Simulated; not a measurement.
CrN:

```xyz
2
Lattice="0.0000 2.1999 2.1999 2.1999 0.0000 2.1999 2.1999 2.1999 0.0000" Properties=species:S:1:pos:R:3 pbc="T T T"
Cr    3.2998    3.2998    3.2998
N     0.0000    0.0000    0.0000
```

The cell comes from a database or a generator and needn't be the stable form of this composition.

Alike in all runs: program unnamed; functional PBEsol; potentials or basis built-in PAW; cutoff 420 eV (not typed: the program's choice for these potentials); k mesh 10 × 10 × 10; occupations fermi-dirac, width 0.05 eV.

The same cell was started in several ways:

| start | free energy over the lowest (meV/atom) | net moment (μB) | site or absolute moments (μB) | gap |
| --- | --- | --- | --- | --- |
| collinear spin, random start of up to 1.38 μB | 0.0 | -1.87 | Cr -1.57; N +0.09 | none (metal or under the smearing width) |
| collinear spin, ferromagnetic start of up to 3 μB | 0.0 | 1.87 | Cr +1.57; N -0.09 | none (metal or under the smearing width) |
| no spin polarisation | 128.4 | - | - | none (metal or under the smearing width) |
| collinear spin, ferromagnetic start of up to 4.5 μB | 0.0 | 1.87 | Cr +1.57; N -0.09 | none (metal or under the smearing width) |

Allowing spin polarisation gains 128 meV/atom. A still lower state may exist.

Caveats: a cell with one magnetic atom can't hold antiferromagnetic order, which such compounds often take (some runs).

Cost: 4 timed runs behind this (PBEsol single point; inputs of 2 atoms) needed 0.85 to 2.7 s of wall time each, on 2 threads of AMD EPYC 7R43 (Zen 3). Launch command: `dft run input.yaml --threads 2 --pin off --max-ram 5632MiB --backend cpu --events-out ev --progress --plain --runs-dir out`. The hosts were shared, so the times are rough. The program was a development build.
